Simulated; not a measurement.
Cu3Pd:

```
Pd Cu
1.0
     3.69700    0.00000    0.00000
     0.00000    3.69700    0.00000
     0.00000    0.00000    3.65900
Pd Cu
1 3
Direct
  0.00000 0.00000 0.00000
  0.50000 0.50000 0.00000
  0.50000 0.00000 0.50000
  0.00000 0.50000 0.50000
```

Base run:

| Quantity | Value |
| --- | --- |
| Program | unnamed code |
| Functional | r2SCAN |
| Potentials or basis | all-electron LAPW, scalar-relativistic |
| Cutoff | 271 eV |
| Density cutoff | 1086 eV |
| Basis error allowed | 0.002 eV/atom |
| k mesh | 7 × 7 × 7 |
| Occupations | fermi-dirac, width 0.05 eV |
| Spin | no spin polarisation |

Its results: pressure -1.4 GPa.

Problem. The run is repeated on the same cell with these changes: functional from r2SCAN to LDA. What comes out?

Solution. Pressure -10.0 GPa.

Not every run made on this cell is shown here.

Wall times with 4 atoms in the input: LDA band structure, 31 s; r2SCAN band structure, 35 s. They ran on 2 threads of Arm Neoverse V2. Each time covers all that its run computed. The hosts were shared, and the program was a development build.
